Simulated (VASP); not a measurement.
# MgZnO2: equation of state with PBE

The system is MgZnO2.

```
Zn Mg O
1.0
     3.30570    0.00000    0.00000
    -1.65285    2.86282    0.00000
     0.00000    0.00000    5.20910
Zn Mg O
1 1 2
Direct
  0.66667 0.33333 0.00318
  0.33333 0.66667 0.49674
  0.66667 0.33333 0.38934
  0.33333 0.66667 0.88273
```

The cell comes from a database or a generator and needn't be the stable form of this composition.

| Quantity | Value |
| --- | --- |
| Program | VASP 6.6.1 |
| Task | equation of state |
| Functional | PBE |
| Potentials or basis | VASP PAW PBE potentials, release 64 (Zn, Mg, O) |
| Cutoff | 520 eV |
| k mesh | 9 × 9 × 5 |
| Occupations | fermi-dirac, width 0.05 eV |
| Spin | no spin polarisation |
| Further INCAR settings | ALGO = Normal; EDIFF = 1e-07; NBANDS = 21 |

```json
{"Equilibrium volume": "12.29 Å³/atom", "Bulk modulus at fixed shape and positions": "123 GPa", "Pressure derivative of the bulk modulus": "4.3"}
```

Energy against volume, from the lowest point:
| volume (Å³/atom) | energy (meV/atom) |
| --- | --- |
| 11.585 | 17.30 |
| 11.831 | 7.05 |
| 12.078 | 1.46 |
| 12.324 | 0.00 |
| 12.571 | 2.29 |
| 12.817 | 7.95 |
| 13.064 | 16.62 |

All runs of the series together: 3.6 min on 1 thread of Intel(R) Xeon(R) Platinum 8559C (Emerald Rapids), with other jobs on the host.

Caveat: the cell was scaled at fixed shape and fractional positions, which overstates the stiffness of a crystal with free parameters, most of all of layers and chains.
